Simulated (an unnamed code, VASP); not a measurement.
# AlP in VASP and in the unnamed code

INCAR

```
PREC = Accurate
ENCUT = 600
EDIFF = 1E-7
ISMEAR = 0
SIGMA = 0.02
LREAL = F
LASPH = T
NELM = 100
ALGO = Normal
ISIF = 3
LWAVE = F
LCHARG = F
IBRION = 2
NSW = 70
EDIFFG = -0.005
```

KPOINTS

```
regular mesh
0
Gamma
  9 9 4
```

File POSCAR:

```
AlP
1.0
    3.8876750279      0.0000000000      0.0000000000
   -1.9438375140      3.3668253358      0.0000000000
    0.0000000000      0.0000000000      6.3807248125
Al P
2 2
Direct
    0.3333333333      0.6666666667      0.0000436902
    0.6666666667      0.3333333333      0.5000436902
    0.3333333333      0.6666666667      0.3749563098
    0.6666666667      0.3333333333      0.8749563098
```

Input for the unnamed code:

```yaml
crystal:
  lattice:
    - [3.8876750279, 0.0, 0.0]
    - [-1.943837514, 3.3668253358, 0.0]
    - [0.0, 0.0, 6.3807248125]
  atoms:
    - { symbol: Al, position: [0.3333333333, 0.6666666667, 4.36902e-05] }
    - { symbol: Al, position: [0.6666666667, 0.3333333333, 0.5000436902] }
    - { symbol: P, position: [0.3333333333, 0.6666666667, 0.3749563098] }
    - { symbol: P, position: [0.6666666667, 0.3333333333, 0.8749563098] }
basis:
  ecutwfc: 420
kpoints:
  mp_grid: { grid: [9, 9, 4] }
hamiltonian:
  xc: lda
scf:
  occupations: { method: gaussian, width: 0.02 }
output:
  forces: true
  stress: true
  eigenvalues: true
relax:
  adjacent_minimum: "off"
  f_tol: 0.005
  max_steps: 50
  cell: { stress_tol: 0.05 }
```

Alike in both runs: task relaxation of cell and atoms; functional LDA; k mesh 9 × 9 × 4; occupations gaussian, width 0.02 eV; no spin polarisation.

```csv
,VASP,unnamed code
version,VASP 6.6.1,unnamed code
potentials or method,"VASP PAW LDA potentials, release 64 (Al, P)","scalar-relativistic, plane waves, PAW"
plane-wave cutoff (eV),600,420
valence electrons in the cell,16,16
```

The unnamed code gave:

| Item | Value |
| --- | --- |
| gap on the k mesh at the Fermi level, each at its own relaxed structure (eV) | 1.83 |
| relaxed volume (Å³/atom) | 20.05 |
| relaxed cell length with the largest relative difference (Å) | 3.834 |
| energy change over the relaxation (meV/atom) | -9 |

**Question.** What did VASP give for the same quantities?

**Answer.** gap on the k mesh at the Fermi level, each at its own relaxed structure (eV): 1.82; relaxed volume (Å³/atom): 20.07; relaxed cell length with the largest relative difference (Å): 3.836; energy change over the relaxation (meV/atom): -9.

Caveats: an odd mesh through Γ misses points on the zone boundary, where band edges often lie. LDA gaps usually lie below the measured ones, often by a third to a half.

Time and hardware:

|  | VASP | unnamed code |
| --- | --- | --- |
| wall time | not given | 16 s |
| run on | 1 core | 1 thread |
| processor | Intel Xeon Platinum 8559C (Emerald Rapids) | Intel Xeon Platinum 8488C (Sapphire Rapids) |
| launch command | `mpirun -np 1 vasp_std > vasp.out` | `dft run input.yaml --threads 1 --pin off --max-ram 2560MiB --backend cpu --events-out ev --progress --plain --runs-dir out` |

Each time is that of a single run on a host shared with other jobs, which can slow it. The unnamed code's time covers its whole relaxation, of 4 steps. The unnamed code was a development build.
